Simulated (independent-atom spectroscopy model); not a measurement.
# Electron backscattering and penetration of K₂NaInF₆

Material: K₂NaInF₆, density 3.293 g/cm³ (from a DFT-relaxed cell). Monte Carlo simulation with 6000 electron tracks, free-atom Dirac elastic cross sections and the Joy-Luo stopping power; no straggling, secondaries or channelling.

Input settings:

```yaml
task: "sem"
elements: ["K", "Na", "In", "F"]
counts: [2, 1, 1, 6]
density: 3.293   # g/cm^3
beam_energy: [5, 30, 50]   # keV
tilt: 60   # deg
```

Beam tilt 60° from the normal.

```csv
beam (keV),backscatter coefficient,mean exit energy / beam energy,depth holding 99 % of tracks (nm),median deposition depth (nm),radius holding 90 % of exits (nm)
5,0.43,0.73,240,62,170
30,0.45,0.76,4900,1400,3200
50,0.47,0.76,12000,3200,7800
```

Run: 2.0 s of CPU time on 1 thread of Intel(R) Xeon(R) Processor @ 2.60GHz (shared host), peak memory 0.87 GiB.
